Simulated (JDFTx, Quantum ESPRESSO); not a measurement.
Given: the input of a run of JDFTx 1.7.0 (patched build) on YSb. 

YSb.in

```
include YSb.lattice
coords-type Lattice
include YSb.ionpos

ion-species pseudo/Sb.upf
ion-species pseudo/Y.upf
elec-cutoff 40 320
elec-ex-corr gga-PBEsol
kpoint-folding 8 8 8
elec-smearing Fermi 0.0018374661
elec-n-bands 19
electronic-SCF nIterations 100 energyDiffThreshold 1e-09
electronic-minimize nIterations 30 energyDiffThreshold 1e-7
converge-empty-states yes
forces-output-coords Cartesian

dump-name run.$VAR
dump End Ecomponents EigStats BandEigs Kpoints Forces Stress ElecDensity Dtot KEdensity
```

Contents of YSb.lattice:

```
lattice \
    0.0000000000     5.8487023557     5.8487023557 \
    5.8487023557     0.0000000000     5.8487023557 \
    5.8487023557     5.8487023557     0.0000000000
```

YSb.ionpos

```
ion Sb     0.0000000000     0.0000000000     0.0000000000 1
ion Y      0.5000000000     0.5000000000     0.5000000000 1
```

Potentials or basis: PseudoDojo-SR-PBEsol-0.4.1-standard with smoothed tails.

The run is started by

```bash
$ jdftx -c 1 -i YSb.in -o YSb.out
```

Set up the same calculation for Quantum ESPRESSO 7.5 (ASE script). Potentials or basis there: GBRV 1.5 PBEsol, cutoff 612 eV.

As run (cutoffs and basis follow the program's own potentials, and thresholds, step limits or extra output files can differ):

The input run.py:

```python
import numpy as np
from ase.calculators.espresso import Espresso, EspressoProfile
from ase import Atoms

atoms = Atoms(['Sb', 'Y'],
              cell=[[0.0, 3.095, 3.095], [3.095, 0.0, 3.095], [3.095, 3.095, 0.0]],
              scaled_positions=[[0.0, 0.0, 0.0], [0.5, 0.5, 0.5]],
              pbc=True)

input_data = {
    'control': {'calculation': 'scf', 'prefix': 'pwscf', 'outdir': './tmp', 'tprnfor': True, 'tstress': True, 'disk_io': 'nowf'},
    'system': {'ecutwfc': 45.0, 'ecutrho': 360.0, 'nbnd': 20, 'occupations': 'smearing', 'smearing': 'fd', 'degauss': 0.00367493},
    'electrons': {'conv_thr': 4e-10, 'electron_maxstep': 120, 'mixing_beta': 0.5},
}
pseudopotentials = {'Sb': 'sb_pbesol_v1.4.uspp.F.UPF', 'Y': 'y_pbesol_v1.4.uspp.F.UPF'}
profile = EspressoProfile(command='mpirun -n 2 pw.x -nk 2', pseudo_dir='pseudo')
dft = Espresso(profile=profile, input_data=input_data, pseudopotentials=pseudopotentials, kpts=(8, 8, 8), koffset=(0, 0, 0))
atoms.calc = dft

print(f'energy {atoms.get_potential_energy():.8f} eV')
print('forces (eV/A)')
print(np.round(atoms.get_forces(), 6))
print('stress (eV/A^3, Voigt)')
print(np.round(atoms.get_stress(), 8))
print(f'Fermi level {dft.get_fermi_level():.4f} eV')
```

Potentials or basis: GBRV 1.5 PBEsol.

The run is started by

```sh
$ OMP_NUM_THREADS=1 python run.py
```

Both were run:

|  | JDFTx | Quantum ESPRESSO |
| --- | --- | --- |
| Pressure | -2.2 GPa | -2.3 GPa |

Pressure is positive in compression.

Wall-clock with 2 atoms in the input: PBEsol single point in Quantum ESPRESSO, 17 s on 2 MPI ranks, on Arm Neoverse V1. Time covers all that its run computed. The hosts were shared with other jobs, which can slow a run.
